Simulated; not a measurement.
LaSb:

```
La Sb
1.0
     0.00000    3.24500    3.24500
     3.24500    0.00000    3.24500
     3.24500    3.24500    0.00000
La Sb
1 1
Direct
  0.00000 0.00000 0.00000
  0.50000 0.50000 0.50000
```

```yaml
Program: an electronic-structure code
Task: relaxation of cell and atoms
Functional: r2SCAN
Potentials_or_basis: built-in PAW
Cutoff: "500 eV (not typed: the program's choice for these potentials)"
k_mesh: 7 × 7 × 7
Occupations: fermi-dirac, width 0.05 eV
Spin: no spin polarisation
Hubbard_terms: La f U = 3 eV
```

At the start: volume 34.17 Å³/atom.

Problem. Where does the relaxation end?

Solution. It ends after 5 steps and the volume is 35.47 Å³/atom (+3.8 %); space group Fm-3m (No. 225, to 0.05 Å).

Step by step:
```
step  energy change (eV)  largest force (eV/Å)  volume (Å³)
   1              0.0000                0.0000        68.34
   2             -0.0072                0.0000        72.96
   3             -0.0169                0.0000        71.04
   4             -0.0170                0.0000        70.93
   5             -0.0173                0.0000        70.93
```

Final structure:
```cif
data_structure
_symmetry_space_group_name_H-M 'P 1'
_symmetry_Int_Tables_number 1
_cell_length_a 4.6465
_cell_length_b 4.6465
_cell_length_c 4.6465
_cell_angle_alpha 60.000
_cell_angle_beta 60.000
_cell_angle_gamma 60.000
_cell_volume 70.93
loop_
_atom_site_label
_atom_site_type_symbol
_atom_site_fract_x
_atom_site_fract_y
_atom_site_fract_z
_atom_site_occupancy
La1 La 0.00000 0.00000 0.00000 1
Sb1 Sb 0.50000 0.50000 0.50000 1
```

Caveat: the magnetic or orbital state may not be the lowest; the plane-wave basis is chosen anew once the cell has moved, so the energies of steps on either side of that aren't comparable; U without spin polarisation on a metal has little footing; the PAW data sets come from PBE, with cores solved anew for the run's functional, which leaves a small shift of forces and pressure; the U is typed as a test and isn't derived for this compound.

Cost: the r2SCAN+U cell relaxation behind this (2 atoms in its input) took 16 s (wall time) on 2 threads of Arm Neoverse V1, with a peak memory of 0.6 GiB. Launch command: `dft run input.yaml --threads 2 --pin off --max-ram 5632MiB --backend cpu --events-out ev --progress --plain --runs-dir out`. The host was shared, and the program was a development build.
